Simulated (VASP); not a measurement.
**TePd under changes of volume**

One of the cells (21.594 Å³/atom); the others are scaled copies at fixed shape and fractional positions:

```
Te Pd
1.0
     4.17960    0.00000    0.00000
    -2.08980    3.61964    0.00000
     0.00000    0.00000    5.70946
Te Pd
2 2
Direct
  0.66667 0.33333 0.75000
  0.33333 0.66667 0.25000
  0.00000 0.00000 0.50000
  0.00000 0.00000 0.00000
```

```yaml
Program: VASP 6.6.1
Functional: PBE
Potentials_or_basis: VASP PAW PBE potentials, release 64 (Te, Pd)
Cutoff: 520 eV
k_mesh: 7 × 7 × 5
Occupations: fermi-dirac, width 0.05 eV
Spin: no spin polarisation
```

```tsv
volume (Å³/atom)	energy over the lowest point (meV/atom)	pressure (GPa)
19.900	80.52	13.2
20.324	49.81	10.0
20.747	?	?
21.594	3.14	2.2
22.018	0.00	0.2
22.441	1.94	-1.6
```

Q: What does the run at 20.747 Å³/atom give?

A: Energy over the lowest point 27.28 meV/atom; pressure 7.1 GPa.

Worked out: A Birch-Murnaghan fit of order 3 (a polynomial in V^(-2/3)) to the other rows has its minimum at 22.06 Å³/atom with B0 = V·E''(V) = 99 GPa and B' = 5.1 at fixed shape and positions, which overstates the stiffness. It gives 27.31 meV/atom at 20.747 Å³/atom, against the run's 27.28, and -dE/dV = 7.1 GPa, against 7.1.

Energies are extrapolated to zero smearing.

Run times: 5 timed runs behind this (PBE equation of state; inputs of 4 atoms) took 41 to 47 s of wall time each (median 46 s), on one MPI rank of Intel Xeon Platinum 8488C (Sapphire Rapids). Launch command: `mpirun -np 1 vasp_std > vasp.out`. The hosts were shared, so the times are rough.
